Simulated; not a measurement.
Crystal: GeSe.

```
CELL_PARAMETERS angstrom
0.00000 2.80845 2.80845
2.80845 0.00000 2.80845
2.80845 2.80845 0.00000
ATOMIC_POSITIONS crystal
Se 0.50000 0.50000 0.50000
Ge 0.00000 0.00000 0.00000
```

Measurements of this composition are mostly on another form, of space group No. 62.

Base run:

- Program: an electronic-structure code
- Functional: PBEsol
- Potentials or basis: built-in PAW
- Cutoff: 420 eV (not typed: the program's choice for these potentials)
- k mesh: 8 × 8 × 8
- Occupations: fermi-dirac, width 0.05 eV
- Spin: no spin polarisation

Its results: band gap on the k mesh 0.20 eV, direct; pressure -1.9 GPa.

Question: The run is repeated on the same cell with these changes: functional from PBEsol to r2SCAN; cutoff from 420 eV (not typed: the program's choice for these potentials) to 500 eV (not typed: the program's choice for these potentials). What comes out?

Answer: Band gap on the k mesh 0.01 eV, direct; pressure 0.1 GPa.

Caveats: the PAW data sets come from PBE, with cores solved anew for the run's functional, which leaves a small shift of forces and pressure; the k mesh misses the band edges, so the gap on the mesh is wider than the one along the path (some runs).

Wall-clock times with 2 atoms in the input: PBEsol band structure, 1.2 s; r2SCAN band structure, 2.7 s. They ran on 2 threads of Intel Xeon 6975P-C (Granite Rapids). Each time covers all that its run computed. The hosts were shared with other jobs. The program was a development build.
